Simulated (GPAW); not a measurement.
# MgSe (Fm-3m) in GPAW: further runs

One crystal, MgSe, is run at these levels: PBEsol, PBEsol+D3, PBEsol+D3(BJ); tasks: relaxation of cell and atoms.

Program: GPAW 26.7.0. These are calculated values, not measurements. Logs are shortened: lines on timing, memory, paths and dates and some standing lists are left out, and cuts for length are marked. The log counts tension as positive stress, the text compression.

## 1. Starting point

Symmetry: Fm-3m, No. 225, cubic system. Conventional cell: a = 5.451 Å, b = 5.451 Å, c = 5.451 Å, α = 90.00°, β = 90.00°, γ = 90.00°. Se (site symmetry m-3m) has 6 Mg at 2.73 Å as nearest neighbours. Around Mg (site symmetry m-3m) lie 6 Se at 2.73 Å.

## 2. Relaxation of cell and atoms, PBEsol

File run.py:

```python
from ase.filters import FrechetCellFilter
from ase.io import read, write
from ase.optimize import BFGS
from gpaw import GPAW, PW, setup_paths

setup_paths.insert(0, '.')

atoms = read('POSCAR')

calc = GPAW(mode=PW(800),
            xc='PBEsol',
            kpts={'size': (8, 8, 8), 'gamma': True},
            occupations={'name': 'fermi-dirac', 'width': 0.05},
            nbands=16,
            convergence={'density': 1e-05, 'forces': 0.0001},
            maxiter=150,
            txt='gpaw.txt')
atoms.calc = calc
opt = BFGS(FrechetCellFilter(atoms), trajectory='relax.traj', logfile='-')
done = opt.run(fmax=0.02, steps=60)
calc.write('gs.gpw')
write('result.traj', atoms)
print('Converged:', done)
print('Cell:', atoms.cell.cellpar().round(4))
print('Volume:', round(atoms.get_volume(), 4))
print(atoms.get_scaled_positions().round(5))
```

File POSCAR:

```
MgSe
1.0
    0.0000000000      2.7255000000      2.7255000000
    2.7255000000      0.0000000000      2.7255000000
    2.7255000000      2.7255000000      0.0000000000
Se Mg
1 1
Direct
    0.5000000000      0.5000000000      0.5000000000
    0.0000000000      0.0000000000      0.0000000000
```

Potentials or basis: PAW data sets generated in the run's folder for this functional, pw.

Run with:

```console
> gpaw-setup -f PBEsol Mg Se
> OMP_NUM_THREADS=1 python run.py
```

gpaw.txt:

```text
__  _  _
 | _ |_)|_||  |
 |__||  | ||/\| - 26.7.0

Input parameters:
  mode=PW(ecut=800.0),
  convergence={'density': 1e-05, 'forces': 0.0001},
  kpts=MonkhorstPack(size=(8, 8, 8), gamma=True),
  maxiter=150,
  nbands=16,
  occupations=Occupations(name='fermi-dirac', width=0.05),
  xc=XC(name='PBEsol')

Diagonalizing LCAO Hamiltonian
Converting LCAO to pw mode

                Se

       Mg

Atoms  # Å, Bohr magnetons
|   | symbol |        x |        y |        z |    initial magnetic moments |
|---|--------|----------|----------|----------|-----------------------------|
| 0 |     Se | 2.725500 | 2.725500 | 2.725500 | ( 0.0000,  0.0000,  0.0000) |
| 1 |     Mg | 0.000000 | 0.000000 | 0.000000 | ( 0.0000,  0.0000,  0.0000) |

Unit cell  # Å
| periodic |        x |        y |        z |  lengths |    angles |
|----------|----------|----------|----------|----------|-----------|
|      yes | 0.000000 | 2.725500 | 2.725500 | 3.854439 | 60.000000 |
|      yes | 2.725500 | 0.000000 | 2.725500 | 3.854439 | 60.000000 |
|      yes | 2.725500 | 2.725500 | 0.000000 | 3.854439 | 60.000000 |

Number of symmetries: 48
Symmetry operations  # r_c * U_cc + t_c -> r_c
|    | kind |            matrix            |
|----|------|------------------------------|
|  0 |  σ   |  1, 0, 0,  1, 0,-1,  1,-1, 0 |
|  1 |  C2  |  1, 0, 0,  1,-1, 0,  1, 0,-1 |
|  2 |  E   |  1, 0, 0,  0, 1, 0,  0, 0, 1 |
|  3 |  σ   |  1, 0, 0,  0, 0, 1,  0, 1, 0 |
|  4 |  C4  |  1, 0,-1,  1, 0, 0,  1,-1, 0 |
|  5 |  S6  |  1, 0,-1,  1,-1, 0,  1, 0, 0 |
|  6 |  σ   |  1, 0,-1,  0, 1,-1,  0, 0,-1 |
|  7 |  C3  |  1, 0,-1,  0, 0,-1,  0, 1,-1 |
|  8 |  S6  |  1,-1, 0,  1, 0, 0,  1, 0,-1 |
|  9 |  C4  |  1,-1, 0,  1, 0,-1,  1, 0, 0 |
| 10 |  C3  |  1,-1, 0,  0,-1, 1,  0,-1, 0 |
| 11 |  σ   |  1,-1, 0,  0,-1, 0,  0,-1, 1 |
| 12 |  σ   |  0, 1, 0,  1, 0, 0,  0, 0, 1 |
| 13 |  C4  |  0, 1, 0,  0, 1,-1, -1, 1, 0 |
| 14 |  C3  |  0, 1, 0,  0, 0, 1,  1, 0, 0 |
| 15 |  S6  |  0, 1, 0, -1, 1, 0,  0, 1,-1 |
| 16 |  C2  |  0, 1,-1,  1, 0,-1,  0, 0,-1 |
| 17 |  σ   |  0, 1,-1,  0, 1, 0, -1, 1, 0 |
| 18 |  S4  |  0, 1,-1,  0, 0,-1,  1, 0,-1 |
| 19 |  C4  |  0, 1,-1, -1, 1, 0,  0, 1, 0 |
| 20 |  C3  |  0, 0, 1,  1, 0, 0,  0, 1, 0 |
| 21 |  σ   |  0, 0, 1,  0, 1, 0,  1, 0, 0 |
| 22 |  S6  |  0, 0, 1,  0,-1, 1, -1, 0, 1 |
| 23 |  C4  |  0, 0, 1, -1, 0, 1,  0,-1, 1 |
| 24 |  S4  |  0, 0,-1,  1, 0,-1,  0, 1,-1 |
| 25 |  C3  |  0, 0,-1,  0, 1,-1,  1, 0,-1 |
| 26 |  C2  |  0, 0,-1,  0,-1, 0, -1, 0, 0 |
| 27 |  S6  |  0, 0,-1, -1, 0, 0,  0,-1, 0 |
| 28 |  S4  |  0,-1, 1,  1,-1, 0,  0,-1, 0 |
| 29 |  C4  |  0,-1, 1,  0, 0, 1, -1, 0, 1 |
| 30 |  C2  |  0,-1, 1,  0,-1, 0,  1,-1, 0 |
| 31 |  σ   |  0,-1, 1, -1, 0, 1,  0, 0, 1 |
| 32 |  C3  |  0,-1, 0,  1,-1, 0,  0,-1, 1 |
| 33 |  S6  |  0,-1, 0,  0, 0,-1, -1, 0, 0 |
| 34 |  S4  |  0,-1, 0,  0,-1, 1,  1,-1, 0 |
| 35 |  C2  |  0,-1, 0, -1, 0, 0,  0, 0,-1 |
| 36 |  C2  | -1, 1, 0,  0, 1, 0,  0, 1,-1 |
| 37 |  S6  | -1, 1, 0,  0, 1,-1,  0, 1, 0 |
| 38 |  S4  | -1, 1, 0, -1, 0, 1, -1, 0, 0 |
| 39 |  C3  | -1, 1, 0, -1, 0, 0, -1, 0, 1 |
| 40 |  S6  | -1, 0, 1,  0, 0, 1,  0,-1, 1 |
| 41 |  C2  | -1, 0, 1,  0,-1, 1,  0, 0, 1 |
| 42 |  C3  | -1, 0, 1, -1, 1, 0, -1, 0, 0 |
| 43 |  S4  | -1, 0, 1, -1, 0, 0, -1, 1, 0 |
| 44 |  C2  | -1, 0, 0,  0, 0,-1,  0,-1, 0 |
| 45 |  i   | -1, 0, 0,  0,-1, 0,  0, 0,-1 |
| 46 |  σ   | -1, 0, 0, -1, 1, 0, -1, 0, 1 |
| 47 |  C2  | -1, 0, 0, -1, 0, 1, -1, 1, 0 |

BZ-sampling:
  Number of BZ points: 512
  Number of IBZ points: 29

  Monkhorst-Pack size: [8, 8, 8]
  Monkhorst-Pack shift: [0.0625, 0.0625, 0.0625]

K-points  # in reciprocal-cell coordinates
|     |                                coordinates |     weight |
|-----|--------------------------------------------|------------|
|   0 | (  0.00000000,   0.00000000,   0.00000000) | 0.00195312 |
|   1 | (  0.12500000,   0.12500000,   0.00000000) | 0.01171875 |
|   2 | (  0.12500000,   0.12500000,   0.12500000) | 0.01562500 |
|   3 | (  0.25000000,   0.12500000,   0.12500000) | 0.02343750 |
|   4 | (  0.25000000,   0.25000000,   0.00000000) | 0.01171875 |
|   5 | (  0.25000000,   0.25000000,   0.12500000) | 0.04687500 |
|   6 | (  0.25000000,   0.25000000,   0.25000000) | 0.01562500 |
|   7 | (  0.37500000,   0.25000000,  -0.37500000) | 0.04687500 |
|   8 | (  0.37500000,   0.25000000,   0.12500000) | 0.04687500 |
|   9 | (  0.37500000,   0.25000000,   0.25000000) | 0.04687500 |
| ... |                                            |            |
|  28 | (  0.50000000,   0.50000000,   0.50000000) | 0.00781250 |

Plane wave coefficients: 2120
Cutoff: 800.0 eV

Spin-components: 1 (collinear spins)
Bands:           16
Projectors:      10
Spin-degeneracy: 2
Datatype:        complex128

Parallelization:
  kpt:    1
  domain: 1
  band:   1

Density:
  Valence electrons: 16.0
  Components: 1
  Grid points: [27 27 27]
  Charge: 0.0  # |e|

Potential:
  Grid points: [27 27 27]

species:
  Se:
    name:    Selenium
    Z:       34.0
    valence: 6
    core:    28
    charge:  0.0  # [|e|]
    compensation charges:
      type: gauss
      rc: 0.27  # [Å]
      lmax: 2
    cutoffs:
      filter: 1.77  # [Å]
      core: 2.67  # [Å]
    projectors
    | kind |    occ | energy [eV] | rcut [Å] |
    |------|--------|-------------|----------|
    |   4s |  2.000 |     -17.281 |    0.847 |
    |   4p |  4.000 |      -6.511 |    1.005 |
    |    s |        |       9.930 |    0.847 |
    |    p |        |      20.700 |    1.005 |
    |    d |        |       0.000 |    0.847 |

    Using partial waves for Se as LCAO basis

  Mg:
    name:    Magnesium
    Z:       12.0
    valence: 10
    core:    2
    charge:  0.0  # [|e|]
    compensation charges:
      type: gauss
      rc: 0.33  # [Å]
      lmax: 2
    cutoffs:
      filter: 1.86  # [Å]
      core: 0.54  # [Å]
    projectors
    | kind |    occ | energy [eV] | rcut [Å] |
    |------|--------|-------------|----------|
    |   2s |  2.000 |     -79.588 |    1.090 |
    |   3s |  2.000 |      -4.679 |    1.090 |
    |   2p |  6.000 |     -46.550 |    1.085 |
    |   3p |  0.000 |      -1.306 |    1.085 |
    |    d |        |       0.000 |    1.037 |

    Using partial waves for Mg as LCAO basis

Reference energy: -71496.016937  # eV

eigensolver:
  PPCG
  Converge bands: occupied
  niter=2

density mixing:
  MSR1-Mixer
  Pratt-step length: 0.05
  Maximum mixing coefficient: 0.75
  Old densities: 10
  SVD Regularization: 0.005
  Good broyden scale: 1.0
  Trust region scale: 1.0
  Backstep threshold: 4.0
  History deletion threshold: 6.0
  Fourier metric: weight=20.0, sigma=0.015

occupation numbers:
  Fermi-Dirac:
    width: 0.0500  # eV

poisson solver:
  ecut: 6400.0  # eV

xc functional:
  name: PBEsol with 2 nearest neighbor stencil

convergence criteria:
- Maximum integral of absolute [dens]ity change: 1e-05 electrons / valence electron
- Maximum change in the atomic [forces] across last 2 cycles: 0.0001 eV/Ang OR
Maximum error relative to the maximum force is below inf
- Maximum [total energy] change in last 3 cyles: 0.0005 eV / valence electron
- Maximum integral of absolute [eigenst]ate change: 4e-08 eV^2 / valence electron
maximum number of iterations: 150

SCF iterations
|iter     | |      energy | eigst |  dens |force |
|---------|-|-------------|-------|-------|------|
|iter:   1| |   -8.423104 | -0.07 |       |      |
|iter:   2| |   -8.382357 | -2.36 | -1.20 |      |
|iter:   3| |   -8.203553 | -1.96 | -1.24 |      |
|iter:   4| |   -8.204604 | -3.50 | -1.85 |      |
|iter:   5| |   -8.205002c| -4.30 | -2.30 |      |
|iter:   6| |   -8.205008c| -6.02 | -3.46 |      |
|iter:   7| |   -8.205008c| -7.13 | -3.96 |      |
|iter:   8| |   -8.205008c| -8.53c| -4.85 |      |
|iter:   9| |   -8.205008c| -9.00c| -5.62c|      |
|iter:  10| |   -8.205008c| -9.56c| -6.09c|-23.96c|

Converged in 10 steps
Energy contributions relative to reference atoms: (reference = -71496.016937)

Energy contributions:
  Kinetic:           9.503604
  Coulomb:          -7.942151
  Zero:             -0.058609
  External:          0.000000
  Xc:               -9.707852
  Entropy:          -0.000000
  Spinorbit:         0.000000
  ----------------------------
  Free energy:      -8.205008
  Extrapolated:     -8.205008

dipole moment: (-7.827399, -7.827399, -7.827399)  # |e|*Ang

Fermi level: 5.779
Eigenvalues  # (at kpt = [0.000, 0.000, 0.000])
| band index |      eig [eV] | occ [0-2] |
|------------|---------------|-----------|
|          0 |       -70.227 |     2.000 |
|          1 |       -37.198 |     2.000 |
|          2 |       -37.198 |     2.000 |
|          3 |       -37.198 |     2.000 |
|          4 |        -8.091 |     2.000 |
|          5 |         4.870 |     2.000 |
|          6 |         4.870 |     2.000 |
|          7 |         4.870 |     2.000 |
|          8 |         7.385 |     0.000 |
|          9 |        12.220 |     0.000 |
|         10 |        12.220 |     0.000 |
|         11 |        12.220 |     0.000 |
|         12 |        14.843 |     0.000 |
|         13 |        14.845 |     0.000 |
|         14 |        15.686 |     0.000 |
|         15 |        16.093 |     0.000 |

Gap: 1.778 eV
Transition (v -> c):
  (s=0, k=0, n=7, [0.00, 0.00, 0.00]) -> (s=0, k=24, n=8, [0.50, 0.50, 0.00])
Direct/indirect transitions are different
Direct gap: 2.515 eV
Transition at: (s=0, k=0, n=7, [0.00, 0.00, 0.00])

Stress tensor  # eV/Ang^3
|         x |         y |         z |
|-----------|-----------|-----------|
| -0.000008 | -0.000000 |  0.000000 |
| -0.000000 | -0.000008 |  0.000000 |
|  0.000000 |  0.000000 | -0.000008 |

Forces  # eV/Ang
|        x |        y |       z |
|----------|----------|---------|
| -0.00000 | -0.00000 | 0.00000 |  # Se   0
|  0.00000 |  0.00000 | 0.00000 |  # Mg   1

# Writing to gs.gpw (mode='')
```

It took 15 s on 1 thread of Intel Xeon 6975P-C (Granite Rapids), shared host; peak memory 0.18 GiB.

Results:

| Quantity | Value |
| --- | --- |
| Free energy | -8.2050 eV |
| Pressure after relaxing | 0.0 GPa |
| Band gap on the k mesh | 1.78 eV, indirect (least direct gap 2.52 eV) |

Final structure:
```yaml
crystal:
  lattice:
    - [0.00000, 2.72550, 2.72550]
    - [2.72550, 0.00000, 2.72550]
    - [2.72550, 2.72550, 0.00000]
  atoms:
    - { symbol: Se, position: [0.50000, 0.50000, 0.50000] }
    - { symbol: Mg, position: [0.00000, 0.00000, 0.00000] }
```

Levels at points of the mesh, in eV from the valence-band top:
| k point | band 4 | band 5 | band 6 | band 7 | band 8 | band 9 | band 10 | band 11 | band 12 |
| --- | --- | --- | --- | --- | --- | --- | --- | --- | --- |
| (0.00, 0.00, 0.00) | -42.07 | -12.96 | 0.00 | 0.00 | 0.00 | 2.52 | 7.35 | 7.35 | 7.35 |
| (0.50, 0.50, 0.00) | -42.07 | -11.51 | -4.31 | -1.80 | -1.80 | 1.78 | 3.85 | 11.64 | 12.14 |
| (0.50, 0.50, 0.50) | -42.07 | -11.83 | -4.99 | -0.59 | -0.59 | 3.71 | 6.06 | 6.06 | 8.65 |

Caveat: the relaxation stopped at its first step, so nothing moved; the real-space grid changes only in steps as the cell moves. A k mesh can miss the band edges.

## 3. Relaxation of cell and atoms, PBEsol+D3

Edit run.py of step 2 so:

```diff
@@ -1 +1,2 @@
+from ase.calculators.mixing import SumCalculator
 from ase.filters import FrechetCellFilter
@@ -3,2 +4,3 @@
 from ase.optimize import BFGS
+from dftd3.ase import DFTD3
 from gpaw import GPAW, PW, setup_paths
@@ -17,3 +19,3 @@
             txt='gpaw.txt')
-atoms.calc = calc
+atoms.calc = SumCalculator([calc, DFTD3(method='pbesol', damping='d3zero')])
 opt = BFGS(FrechetCellFilter(atoms), trajectory='relax.traj', logfile='-')
```

POSCAR is that of step 2.

Potentials or basis: PAW data sets generated in the run's folder for this functional, pw.

Run with:

```console
> gpaw-setup -f PBEsol Mg Se
> OMP_NUM_THREADS=1 python run.py
```

Wall time 31 s (1 thread of Intel Xeon 6975P-C (Granite Rapids), shared host); peak memory 0.23 GiB.

Results (log left out):

| Quantity | Value |
| --- | --- |
| Free energy | -8.6719 eV |
| Relaxed volume | 19.83 Å³/atom |
| Relaxed cell | a = 3.828 Å, b = 3.828 Å, c = 3.828 Å, α = 60.00°, β = 60.00°, γ = 60.00° |
| Space group after relaxing (to 0.05 Å) | Fm-3m (No. 225) |
| Energy gained by relaxing | 1.8 meV/atom |
| Ionic steps | 3 |
| Pressure after relaxing | 0.0 GPa |
| Band gap on the k mesh | 1.81 eV, indirect (least direct gap 2.66 eV) |
| Dispersion energy per atom | -0.235 eV |

The path:
```tsv
step	energy change (eV)	largest force (eV/Å)	pressure (GPa)	volume (Å³)
1	0.0000	0.0000	-1.37	40.49
2	-0.0012	0.0000	-1.13	40.34
3	-0.0035	0.0000	0.02	39.66
```

Final structure:
```
Se Mg
1.0
     0.00000    2.70669    2.70669
     2.70669    0.00000    2.70669
     2.70669    2.70669    0.00000
Se Mg
1 1
Cartesian
  2.7067 2.7067 2.7067
  0.0000 0.0000 0.0000
```

Levels at points of the mesh, in eV from the valence-band top:
```csv
k point,band 6,band 7,band 8,band 9,band 10,band 11
"(0.00, 0.00, 0.00)",0.00,0.00,0.00,2.66,7.34,7.34
"(0.50, 0.50, 0.00)",-4.42,-1.85,-1.85,1.81,3.79,11.85
"(0.50, 0.50, 0.50)",-5.10,-0.61,-0.61,3.74,6.08,6.08
```

Caveat: the real-space grid changes only in steps as the cell moves. A k mesh can miss the band edges.

## 4. Relaxation of cell and atoms, PBEsol+D3(BJ)

Edit run.py of step 3 so:

```diff
@@ -19,3 +19,3 @@
             txt='gpaw.txt')
-atoms.calc = SumCalculator([calc, DFTD3(method='pbesol', damping='d3zero')])
+atoms.calc = SumCalculator([calc, DFTD3(method='pbesol', damping='d3bj')])
 opt = BFGS(FrechetCellFilter(atoms), trajectory='relax.traj', logfile='-')
```

POSCAR is that of step 3.

Run with:

```console
> gpaw-setup -f PBEsol Mg Se
> OMP_NUM_THREADS=1 python run.py
```

Run time: 30 s. Hardware: 1 thread of Intel Xeon 6975P-C (Granite Rapids), shared host; peak memory 0.2 GiB.

It converged, with:

```yaml
Free_energy: -8.8757 eV
Relaxed_volume: 19.41 Å³/atom
Relaxed_cell: a = 3.801 Å, b = 3.801 Å, c = 3.801 Å, α = 60.00°, β = 60.00°, γ = 60.00°
Space_group_after_relaxing_to_0.05_Å: Fm-3m (No. 225)
Energy_gained_by_relaxing: 6.9 meV/atom
Ionic_steps: 3
Pressure_after_relaxing: 0.1 GPa
Band_gap_on_the_k_mesh: 1.84 eV, indirect (least direct gap 2.80 eV)
Dispersion_energy_per_atom: -0.343 eV
```

The path:
```tsv
step	energy change (eV)	largest force (eV/Å)	pressure (GPa)	volume (Å³)
1	0.0000	0.0000	-2.65	40.49
2	-0.0044	0.0000	-2.21	40.20
3	-0.0137	0.0000	0.11	38.82
```

Final structure:
```
Se Mg
1.0
     0.00000    2.68747    2.68747
     2.68747    0.00000    2.68747
     2.68747    2.68747    0.00000
Se Mg
1 1
Direct
  0.50000 0.50000 0.50000
  0.00000 0.00000 0.00000
```

Levels at points of the mesh, in eV from the valence-band top:
| k point | band 4 | band 5 | band 6 | band 7 | band 8 | band 9 | band 10 | band 11 | band 12 |
| --- | --- | --- | --- | --- | --- | --- | --- | --- | --- |
| (0.00, 0.00, 0.00) | -42.00 | -13.20 | 0.00 | 0.00 | 0.00 | 2.80 | 7.33 | 7.33 | 7.33 |
| (0.50, 0.50, 0.00) | -42.01 | -11.62 | -4.54 | -1.91 | -1.91 | 1.84 | 3.72 | 12.06 | 12.54 |
| (0.50, 0.50, 0.50) | -42.00 | -11.97 | -5.22 | -0.64 | -0.64 | 3.76 | 6.11 | 6.11 | 8.96 |

Caveat: the real-space grid changes only in steps as the cell moves. A k mesh can miss the band edges.

## 5. Summary

| level | gap on the mesh (eV) | pressure (GPa) | relaxed volume (Å³/atom) |
| --- | --- | --- | --- |
| PBEsol | 1.78 | 0.0 | - |
| PBEsol+D3 | 1.81 | 0.0 | 19.83 |
| PBEsol+D3(BJ) | 1.84 | 0.1 | 19.41 |

Alike in all rows: task relaxation of cell and atoms; potentials or basis PAW data sets generated in the run's folder for this functional, pw; no spin polarisation; cell relaxed; k mesh 8 × 8 × 8; cutoff (eV) 800; smearing fermi-dirac 0.05 eV.

Caveats: the real-space grid changes only in steps as the cell moves; the relaxation stopped at its first step, so nothing moved (some runs).

Total energies depend on the potentials used, so only differences within one code and one set of settings carry meaning.
